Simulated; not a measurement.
CsCuO: reading a single point

```
O Cs Cu
1.0
    -5.10437    0.00000    0.00000
     0.00000   -5.13749    2.96015
     0.00000   10.27498    5.92031
O Cs Cu
4 4 4
Direct
  0.75000 0.13370 0.43395
  0.75000 0.13370 0.93395
  0.25000 0.86790 0.06685
  0.25000 0.86790 0.56685
  0.75000 0.67250 0.16375
  0.75000 0.67250 0.66375
  0.25000 0.32750 0.33625
  0.25000 0.32750 0.83625
  0.00000 0.00620 0.00310
  0.00000 0.00620 0.50310
  0.50000 0.00620 0.00310
  0.50000 0.00620 0.50310
```

Level: PBE, with U_eff = 5.36 eV on Cu d (all-electron-ortho-atomic projectors), collinear spin; 420 eV; 4×4×2 Γ-centred mesh; gaussian occupations (width 0.0179 eV); the program, fixed geometry.

The state carries no moments; the state need not be the lowest.

**Forces.** The largest is on Cs8 (and as large on other atoms): 0.24 eV/Å, components (0.00, 0.24, 0.04). It makes 107° with the line to a nearest neighbour, O4 at 2.98 Å.
**Electronic structure.** The gap is 1.64 eV, indirect or between spins (the least direct gap found is 1.65 eV).
**Contacts.** O–Cu at 1.87 Å: least valence density 0.80 e/Å³ and ELF 0.24 there. Cs–O at 2.98 Å: least valence density 0.13 e/Å³ and ELF 0.07 there, a closed-shell (ionic or weak) contact. Both are smooth PAW fields, read partly inside the augmentation spheres.
**Stress.** The pressure is 0.6 GPa (compression positive), so with the atoms held at these fractions the cell would first expand. The principal stresses -0.2, 0.3, 1.7 GPa differ, so its shape would change too.

Origin: a database entry at a rescaled volume. Caveats: the input typed no starting moments.

Run time: the run behind this (12 atoms in its input) took 85 s (wall time) on 2 threads (processor not recorded). The program was a development build.
